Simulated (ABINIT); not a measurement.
Crystal: NbC (Niobocarbide).

```xyz
2
Lattice="0.0000 2.2346 2.2346 2.2346 0.0000 2.2346 2.2346 2.2346 0.0000" Properties=species:S:1:pos:R:3 pbc="T T T"
Nb    0.0000    0.0000    0.0000
C     2.2346    2.2346    2.2346
```

Base run:

```yaml
Program: ABINIT 10.8.3 (patched build)
Functional: HCTH407
Potentials_or_basis: JTH PAW PBE v2.0
Cutoff: 544 eV
k_mesh: 10 × 10 × 10
Occupations: fermi-dirac, width 0.05 eV
Spin: no spin polarisation
```

Its results: band gap on the k mesh none (metal or under the smearing width); pressure -5.3 GPa.

Task: After a change of settings the same cell gave: band gap on the k mesh none (metal or under the smearing width); pressure 2.9 GPa. Which change was it?
A. functional from HCTH407 to PW91
B. functional from HCTH407 to SOGGA
C. functional from HCTH407 to PBEsol; potentials or basis from JTH PAW PBE v2.0 to PseudoDojo NC SR PBEsol v0.4 stringent; cutoff from 544 eV to 1116 eV
D. functional from HCTH407 to RPBE

Result: A.

Caveats: the PAW data sets were made with another functional, which shifts forces and pressure a little.

Run times: 8 timed runs behind this (inputs of 2 atoms) needed 15 s to 2.7 min of wall time each (median 48 s), on one thread of Arm Neoverse V1. Among them: PBE single point, 15 s; RPBE band structure, 42 s; PW91 band structure, 47 s; PBEsol band structure, 79 s. Each time covers all that its run computed. The hosts were shared, so the times are rough.
